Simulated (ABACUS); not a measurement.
SnSb under changes of volume

One of the cells (29.050 Å³/atom); the others are scaled copies at fixed shape and fractional positions:

```xyz
2
Lattice="1.7265 -2.6947 0.0000 1.7265 2.6947 0.0000 -0.0399 0.0000 6.2440" Properties=species:S:1:pos:R:3 pbc="T T T"
Sb   -0.0200    0.0000    3.1220
Sn    0.0000    0.0000    0.0000
```

The cell comes from a database or a generator and needn't be the stable form of this composition.

- Program: ABACUS 3.10.1
- Functional: PBE
- Potentials or basis: PseudoDojo NC SR 0.4.1 PBE standard
- Cutoff: 1102 eV
- Density cutoff: 4408 eV
- Basis: plane waves
- k mesh: 9 × 9 × 5
- Occupations: fermi-dirac, width 0.05 eV
- Spin: no spin polarisation

| volume (Å³/atom) | energy over the lowest point (meV/atom) | pressure (GPa) |
| --- | --- | --- |
| 27.307 | ? | ? |
| 27.888 | 7.51 | 2.2 |
| 28.469 | 1.70 | 1.0 |
| 29.050 | 0.00 | -0.1 |
| 29.631 | 2.00 | -1.1 |
| 30.212 | 7.32 | -1.9 |
| 30.793 | 15.61 | -2.7 |

What does the run at 27.307 Å³/atom give?

Energy over the lowest point 17.91 meV/atom; pressure 3.5 GPa.

Worked out: A Birch-Murnaghan fit of order 3 (a polynomial in V^(-2/3)) to the other rows has its minimum at 29.02 Å³/atom with B0 = V·E''(V) = 51 GPa and B' = 4.4 at fixed shape and positions, which overstates the stiffness. It gives 17.92 meV/atom at 27.307 Å³/atom, against the run's 17.91, and -dE/dV = 3.5 GPa, against 3.5.

Energies are extrapolated to zero smearing.

Run times: 7 timed runs behind this (PBE equation of state; inputs of 2 atoms) needed 30 to 34 s of wall time each (median 30 s), on 4 MPI ranks of Intel Xeon Platinum 8488C (Sapphire Rapids). Launch command: `OMP_NUM_THREADS=1 mpirun -np 4 abacus > log`. The hosts were shared with other jobs, which can slow a run.
